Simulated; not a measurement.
**Clamped-ion strain scan in Ti**

All numbers below come from DFT PBEsol, scalar-relativistic, plane waves, PAW. Cutoff 420 eV, Γ-centred 26×26×26 k-points, Gaussian smearing of 0.15 eV. No spin polarisation. Energies are free energies at this smearing, counted from the undisturbed cell; pressure is positive in compression.

The starting cell (relaxed at this level; with this scan's settings it stands at 0.1 GPa; this fcc form isn't the usual structure):

```xyz
1
Lattice="0.0000 2.0279 2.0279 2.0279 0.0000 2.0279 2.0279 2.0279 0.0000" Properties=species:S:1:pos:R:3 pbc="T T T"
Ti    0.0000    0.0000    0.0000
```

The cell is strained by ε times the Voigt pattern (0, 0, 1, 0, 0, 0) (xx, yy, zz, yz, xz, xy; engineering shear) with fractional coordinates fixed. The cell is metallic on the mesh throughout.

**Question.** Over the sampled range (-0.0200 to 0.0200), is the undisturbed cell the lowest point?

**Answer.** Yes, every other sampled point lies higher (or within rounding).

The scan:

```csv
ε,ΔE (meV/atom)
-0.0200,3.1
-0.0150,1.8
-0.0100,0.8
-0.0050,0.2
0.0000,0.0
0.0050,0.1
0.0100,0.6
0.0150,1.5
0.0175,2.0
0.0200,2.7
```

Run times: 10 of the runs behind this (PBEsol single point) took 14 to 40 s of wall time each (median 33 s), on one thread of Intel Xeon at 2.5 GHz (Skylake/Cascade Lake). The hosts were shared, so the times are rough. The program was a development build.
